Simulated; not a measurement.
**Random displacements in Al2O3**

Theory: DFT r2SCAN, scalar-relativistic, plane waves, PAW. The runs took a 500 eV cutoff, a Γ-centred 6×6×6 mesh and Gaussian smearing (0.05 eV). No spin polarisation. Energies are free energies at this smearing, counted from the undisturbed cell; pressure is positive in compression.

Reference structure (relaxed at this level):

```xyz
10
Lattice="2.3796 1.3738 4.3316 -2.3796 1.3738 4.3316 0.0000 -2.7477 4.3316" Properties=species:S:1:pos:R:3 pbc="T T T"
Al    0.0000    0.0000   11.0706
Al    0.0000    0.0000    8.4218
Al    0.0000    0.0000    1.9243
Al    0.0000    0.0000    4.5731
O    -0.9214   -1.3738    5.4145
O     1.6505   -0.1111    5.4145
O    -0.7291    1.4849    5.4145
O     0.9214    1.3738    7.5804
O    -1.6505    0.1111    7.5804
O     0.7291   -1.4849    7.5804
```

The atoms are displaced (Å, in the unstrained cell):

| atom | ux | uy | uz |
| --- | --- | --- | --- |
| Al1 | 0.247 | 0.176 | -0.168 |
| Al2 | -0.102 | -0.065 | -0.100 |
| Al3 | -0.109 | 0.108 | 0.227 |
| Al4 | 0.049 | 0.085 | -0.181 |
| O5 | -0.103 | -0.249 | -0.007 |
| O6 | 0.061 | -0.003 | 0.101 |
| O7 | 0.058 | -0.188 | 0.015 |
| O8 | 0.066 | -0.086 | 0.070 |
| O9 | -0.229 | 0.136 | 0.118 |
| O10 | 0.062 | 0.086 | -0.075 |

Strain (Voigt, engineering shear): (0.0848, 0.0367, -0.0549, -0.0032, -0.0798, 0.0814).

Problem. What are the energy change, the stress and the forces?

Solution. ΔE = 676.3 meV/atom; stress (xx, yy, zz, yz, xz, xy; compression positive) (-11.70, -1.91, 43.93, 4.20, 11.44, -17.95) GPa; gap on the mesh 4.34 eV.
```tsv
atom	Fx (eV/Å)	Fy	Fz
Al1	-3.20	-2.81	3.30
Al2	1.89	1.35	0.77
Al3	1.74	-1.89	-6.75
Al4	-0.27	2.00	8.71
O5	0.02	2.74	-0.93
O6	-1.02	-0.07	-3.20
O7	-0.31	2.02	-0.04
O8	-1.70	2.59	-0.76
O9	5.66	-4.31	-1.23
O10	-2.80	-1.60	0.13
```

Cost: 1 run of about 0.42 core-minutes, on AMD EPYC 9R45 (Zen 5) (shared hosts).